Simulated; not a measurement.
What does the program print for the nuclei with this input?

The cell is a Materials Project structure (computed, not necessarily an observed phase), atoms as given.

```yaml
crystal:
  lattice:
    - [5.8518524406, 0.0, 0.0]
    - [-2.9259262203, 5.0678528728, 0.0]
    - [0.0, 0.0, 7.190773]
  atoms:
    - { symbol: Ba, position: [0.3333333333, 0.6666666667, 0.000447] }
    - { symbol: Ba, position: [0.6666666667, 0.3333333333, 0.66477] }
    - { symbol: Ba, position: [0.0, 0.0, 0.334722] }
    - { symbol: Mg, position: [0.3333333333, 0.6666666667, 0.498537] }
    - { symbol: Ta, position: [0.6666666667, 0.3333333333, 0.176537] }
    - { symbol: Nb, position: [0.0, 0.0, 0.82223] }
    - { symbol: O, position: [0.9901733333, 0.4950866667, 0.324428] }
    - { symbol: O, position: [0.5049133333, 0.4950866667, 0.324428] }
    - { symbol: O, position: [0.5049133333, 0.0098266667, 0.324428] }
    - { symbol: O, position: [0.6752733333, 0.8376366667, 0.675425] }
    - { symbol: O, position: [0.1623633333, 0.8376366667, 0.675425] }
    - { symbol: O, position: [0.1623633333, 0.3247266667, 0.675425] }
    - { symbol: O, position: [0.8321963333, 0.1678036667, 0.001065] }
    - { symbol: O, position: [0.8321963333, 0.6643926667, 0.001065] }
    - { symbol: O, position: [0.3356073333, 0.1678036667, 0.001065] }
kpoints:
  mp_grid: { grid: [5, 5, 4] }
scf:
  occupations: { method: fermi_dirac, width: 0.02 }
hamiltonian:
  xc: pbe
  pseudopotentials: { kind: paw_fr }
output:
  forces: true
  stress: true
  populations: true
  efg:
    quadrupole_moments_barn: { Ba: 0.236, Mg: 0.1994, Ta: 3.17, Nb: -0.32, O: -0.02558 }
    contact_densities: true
magnetization:
  noncollinear: true
  spin_orbit: true
```

```sh
dft run input.yaml --threads 1 --pin off --max-ram 2560MiB --backend cpu --events-out ev --progress --plain --runs-dir out
```

Of the output, the block on the nuclei alone is shown; the set-up, the SCF iterations, energies, forces and stress are cut. One atom of each set with nearly equal values is shown.

```
--- PAW observables at the nuclei: V_zz in 10²¹ V/m², potentials from the cell's mean, atoms counted from 1 ---
  atom   1  Ba V_zz =    -0.742625   η = 0.0000   by run symmetry: allowed   C_q = -4.2378 MHz
            electrostatic potential = -9638.858681 V   contact ρ = 2073173.122688 e/Å³
  atom   2  Ba V_zz =    -0.018990   η = 0.0000   by run symmetry: allowed   C_q = -0.1084 MHz
            electrostatic potential = -9638.661388 V   contact ρ = 2073173.038428 e/Å³
  atom   3  Ba V_zz =    +1.267716   η = 0.0000   by run symmetry: allowed   C_q = +7.2342 MHz
            electrostatic potential = -9638.690131 V   contact ρ = 2073173.111353 e/Å³
  atom   4  Mg V_zz =    -0.152826   η = 0.0000   by run symmetry: allowed   C_q = -0.7368 MHz
            electrostatic potential = -1107.957667 V   contact ρ = 7796.052220 e/Å³
  atom   5  Ta V_zz =    +3.289367   η = 0.0000   by run symmetry: allowed   C_q = +252.1308 MHz
            electrostatic potential = -14541.581220 V   contact ρ = 8223018.492294 e/Å³
  atom   6  Nb V_zz =    +1.128965   η = 0.0000   by run symmetry: allowed   C_q = -8.7354 MHz
            electrostatic potential = -6138.279324 V   contact ρ = 541758.600234 e/Å³
  atom   7  O  V_zz =    +0.665136   η = 0.1723   by run symmetry: allowed   C_q = -0.4114 MHz
            electrostatic potential = -627.794298 V   contact ρ = 2157.115000 e/Å³
  atom  10  O  V_zz =    +0.539607   η = 0.4273   by run symmetry: allowed   C_q = -0.3338 MHz
            electrostatic potential = -627.631163 V   contact ρ = 2157.558517 e/Å³
  atom  13  O  V_zz =    +2.273173   η = 0.0642   by run symmetry: allowed   C_q = -1.4060 MHz
            electrostatic potential = -627.587205 V   contact ρ = 2157.067108 e/Å³
```

Hardware: 1 thread of Arm Neoverse V2 (aarch64; 8 cores open to the job, memory cap 2.5 GiB, no GPU), a shared host with a load of 0.4 a core. Wall time 6.1 min, CPU time 6.1 min, peak memory 1.7 GiB.

The largest force is 0.6 eV/Å, so the atoms aren't at the calculated equilibrium and relaxing them would move these values. With these PAW files V_zz is typically within 2 to 3 % of all-electron values, but misses above 10 % occur on Ta.
